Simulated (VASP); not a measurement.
# SrFeO₃: DFT+U with U raised in steps, by symmetry

SrFeO₃, Pm-3m (no. 221), 10 atoms in the cell. LDA, DFT+U, U raised in steps; PAW potentials Sr_sv, Fe, O (LDA set).

| Symmetry (ISYM) | U at once less U in steps (meV/atom) | Gap with U at once (eV) | Time (s) |
|---|---|---|---|
| 0 | 0.0 | 0.00 | 1159 |
| 2 | 0.0 | 0.00 | 218 |

Limits: One magnetic order was run, so the gaps needn't be those of the ground state; other fillings of the same shell may lie lower.

## Input of the first row

INCAR.step1:
```
PREC = Accurate
ENCUT = 520
EDIFF = 1E-6
NELM = 200
ALGO = Normal
ISMEAR = 0
SIGMA = 0.05
LREAL = F
LASPH = T
LMAXMIX = 4
LORBIT = 11
LWAVE = T
LCHARG = T
GGA = CA
VOSKOWN = 1
ISPIN = 2
MAGMOM = 0 0 4 4 0 0 0 0 0 0
ISYM = 0
AMIX = 0.2
BMIX = 1E-4
AMIX_MAG = 0.8
BMIX_MAG = 1E-4
LDAU = T
LDAUTYPE = 2
LDAUL = -1 2 -1
LDAUU = 0 0 0
LDAUJ = 0 0 0
LDAUPRINT = 1
```

INCAR.step2, as INCAR.step1 but for:
```
- LDAUU = 0 0 0
+ LDAUU = 0 1 0
+ ISTART = 1
+ ICHARG = 1
```

INCAR.step3, as INCAR.step2 but for:
```
- LDAUU = 0 1 0
+ LDAUU = 0 2 0
```

INCAR.step4 to INCAR.step5 change the same tag again: LDAUU = 0 3 0, 0 4 0.

INCAR.step6, as INCAR.step5 but for:
```
- LWAVE = T
- LCHARG = T
- ISTART = 1
- ICHARG = 1
+ LWAVE = F
+ LCHARG = F
```

KPOINTS:
```
k-points
0
Gamma
  5 5 5
```

POSCAR:
```
SrFeO3
1.0
    3.8288137933      3.8288137933      0.0000000000
    3.8288137933      0.0000000000      3.8288137933
    3.8288137933     -3.8288137933      0.0000000000
Sr Fe O
2 2 6
Direct
    0.0000000000      0.0000000000      0.0000000000
    0.5000000000      0.0000000000      0.5000000000
    0.2500000000      0.5000000000      0.7500000000
    0.7500000000      0.5000000000      0.2500000000
    0.5000000000      0.0000000000      0.0000000000
    0.0000000000      0.0000000000      0.5000000000
    0.0000000000      0.5000000000      0.0000000000
    0.5000000000      0.5000000000      0.5000000000
    0.0000000000      0.5000000000      0.5000000000
    0.5000000000      0.5000000000      0.0000000000
```

Commands (each step's output is kept before the next begins):
```
cat potpaw_LDA.64/Sr_sv/POTCAR potpaw_LDA.64/Fe/POTCAR potpaw_LDA.64/O/POTCAR > POTCAR
cp INCAR.step1 INCAR
mpirun -np 4 vasp_std > vasp.out
cp INCAR.step2 INCAR
mpirun -np 4 vasp_std > vasp.out
cp INCAR.step3 INCAR
mpirun -np 4 vasp_std > vasp.out
cp INCAR.step4 INCAR
mpirun -np 4 vasp_std > vasp.out
cp INCAR.step5 INCAR
mpirun -np 4 vasp_std > vasp.out
rm WAVECAR CHGCAR CHG
cp INCAR.step6 INCAR
mpirun -np 4 vasp_std > vasp.out
```

Changes of the last row against the first:
```
(all steps)
- ISYM = 0
+ ISYM = 2
```

VASP 6.6.1 took 1159 s on 4 cores (Intel Xeon Platinum 8488C (Sapphire Rapids)), a shared host.
